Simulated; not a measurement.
# Mechanical response of YS (Fm-3m)

```
CELL_PARAMETERS angstrom
0.00000 2.76338 2.76338
2.76338 0.00000 2.76338
2.76338 2.76338 0.00000
ATOMIC_POSITIONS crystal
Y 0.50000 0.50000 0.50000
S 0.00000 0.00000 0.00000
```

The conventional cell has a = 5.527 Å, b = 5.527 Å, c = 5.527 Å, α = 90.00°, β = 90.00°, γ = 90.00°. Y (atom 1) is surrounded by 6 S at 2.76 Å. S (atom 2) is surrounded by 6 Y at 2.76 Å.

Computed, not measured; unless marked otherwise by r²SCAN, all-electron LAPW, scalar-relativistic. k mesh 14×14×14, strains of ±0.005, Fermi-Dirac smearing of 0.080 eV, basis error target 1 meV/atom. The cell was relaxed by PAW under this functional.

The cell is cubic and carries a residual pressure of 0.00 GPa at this level. Each strain component that symmetry leaves independent is applied at ±0.005 and ±0.01, the ions relax wherever a strain frees them, and the stress (tension positive, GPa) is read. Shears are engineering strains, γ = 2ε.

```csv
strain,size,σxx,σyy,σzz,σyz,σxz,σxy
xx,-0.01,-2.5695,-0.2793,-0.2793,0.0000,0.0000,0.0000
xx,-0.005,-1.2440,-0.1367,-0.1367,0.0000,0.0000,0.0000
xx,+0.005,1.1774,0.1422,0.1422,0.0000,0.0000,0.0000
xx,+0.01,2.2798,0.2788,0.2788,0.0000,0.0000,0.0000
yz,-0.01,0.0027,0.0015,0.0015,-0.2618,0.0000,0.0000
yz,-0.005,0.0035,0.0032,0.0032,-0.1308,0.0000,0.0000
yz,+0.005,0.0035,0.0032,0.0032,0.1308,0.0000,0.0000
yz,+0.01,0.0027,0.0015,0.0015,0.2618,0.0000,0.0000
```

The slope is [8(σ(+δ) − σ(−δ)) − (σ(+2δ) − σ(−2δ))]/(12δ), and the program imposes the crystal's symmetry on the matrix.

**Question.** What are the independent elastic constants?

**Answer.** C11 = 242.0, C12 = 27.9, C44 = 26.1 GPa.

**Question.** Do they meet the Born conditions?

**Answer.** C11 − C12 = 214.1, C11 + 2C12 = 297.8 and C44 = 26.1 GPa must all be positive, so the crystal is elastically stable; that says nothing yet of its phonons.

**Question.** What moduli does a random aggregate of grains have?

**Answer.** B = (C11 + 2C12)/3 = 99.3 GPa. G_V = (C11 − C12 + 3C44)/5 = 58.5 and G_R = 5(C11 − C12)C44/(4C44 + 3(C11 − C12)) = 37.5, so G_H = 48.0 GPa. Then E = 9BG/(3B + G) = 124.0 GPa, ν = (3B − 2G)/(6B + 2G) = 0.292 and B/G = 2.07, on the ductile side of Pugh's 1.75 (a rule of thumb).

**Question.** With the density of 4.760 g/cm³, how fast does sound travel, and what Debye temperature follows?

**Answer.** 

| direction | slow (m/s) | middle (m/s) | fast (m/s) |
| --- | --- | --- | --- |
| [100] | 2344 | 2344 | 7131 |
| [110] | 2344 | 4743 | 5818 |
| [111] | 4102 | 4102 | 5309 |

The mean of v⁻³ over directions and branches gives v_m = 3355 m/s and θ_D = (ħ/k_B) v_m (6π²n)^(1/3) = 361 K, n being atoms per volume. Young's modulus spans 72 to 236 GPa over directions, and the universal anisotropy index is 2.81.

**Question.** How far do the constants move if PAW replaces LAPW in the same cell?

**Answer.** 

```tsv
constant	LAPW (GPa)	PAW (GPa)	difference
C11	242.0	242.0	0.0
C12	27.9	28.0	0.1
C44	26.1	26.1	0.0
```

Limits of these numbers: responses of metals move with mesh and smearing; the softest shear constant rests on one k mesh, and a soft shear can herald a distortion on cooling; the frozen-core PAW files of the compared runs were fitted under PBE, their cores solved anew for this functional.

Of two timed runs behind this (r2SCAN elastic-constant; inputs of 2 atoms), the shorter needed 2.8 min of wall time and the longer 7.7 min, on one thread of Arm Neoverse V2. Launch command: `dft run input.yaml --threads 1 --pin off --max-ram 2560MiB --backend cpu --events-out ev --progress --plain --runs-dir out`. The hosts were shared, and the program was a development build.
